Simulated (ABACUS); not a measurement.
Runs of ABACUS 3.10.1 on MnRh. The structure is cubic, space group Pm-3m (No. 221). Conventional cell: a = 3.044 Å, b = 3.044 Å, c = 3.044 Å, α = 90.00°, β = 90.00°, γ = 90.00°. Rh (site symmetry m-3m) is surrounded by 8 Mn at 2.64 Å. Mn (site symmetry m-3m) has 8 Rh at 2.64 Å as nearest neighbours. 

| task | level | U | k mesh | SCF threshold on the density | max SCF steps | mixing share | symmetry key | threshold to restart the mixing | mesh quality | gap on the mesh (eV) | pressure (GPa) | moment (μB) |
| --- | --- | --- | --- | --- | --- | --- | --- | --- | --- | --- | --- | --- |
| single point | LDA | - | 4 × 4 × 4 | 1e-07 | 100 | 0.4 | 0 | - | coarse | none | (c) | (b) |
| single point | LDA+U | Mn d U = 8 eV, Rh d U = 8 eV | 4 × 4 × 4 | 1e-06 | 120 | 0.2 | -1 | 0.0005 | coarse | none | (a) | 5.10 |
| single point | LDA+U | Mn d U = 4 eV, Rh d U = 4 eV | 4 × 4 × 4 | 1e-06 | 120 | 0.2 | -1 | 0.0005 | coarse | none | -0.2 | 5.03 |
| single point | LDA+U | Mn d U = 6 eV, Rh d U = 6 eV | 4 × 4 × 4 | 1e-06 | 120 | 0.2 | -1 | 0.0005 | coarse | none | 1.7 | 5.04 |

Alike in all rows: potentials or basis PseudoDojo NC SR 0.4.1 LDA standard, DZP LCAO (the cutoffs set its grid); spin collinear, antiferromagnetic start; cell as given; cutoff (eV) 1361; smearing fermi-dirac 0.05 eV.

Q: Fill in the values left out.

A: (a) 3.4; (b) 4.05; (c) -16.0.

Caveats: all runs use coarse meshes; the atomic orbitals were generated for these runs and aren't a published set; the basis of atomic orbitals isn't converged, which shifts pressures, moduli and gaps; the U is typed as a test and isn't derived for this compound (some runs).

A k mesh can miss the band edges, and the runs leave out spin-orbit coupling on Rh.

A gap of «none» marks a metal or a gap under the smearing width.

Time and hardware: 4 timed runs behind this (inputs of 2 atoms) took 42 to 62 s of wall time each, on 4 MPI ranks of Intel Xeon Platinum 8375C (Ice Lake). The hosts were shared with other jobs.
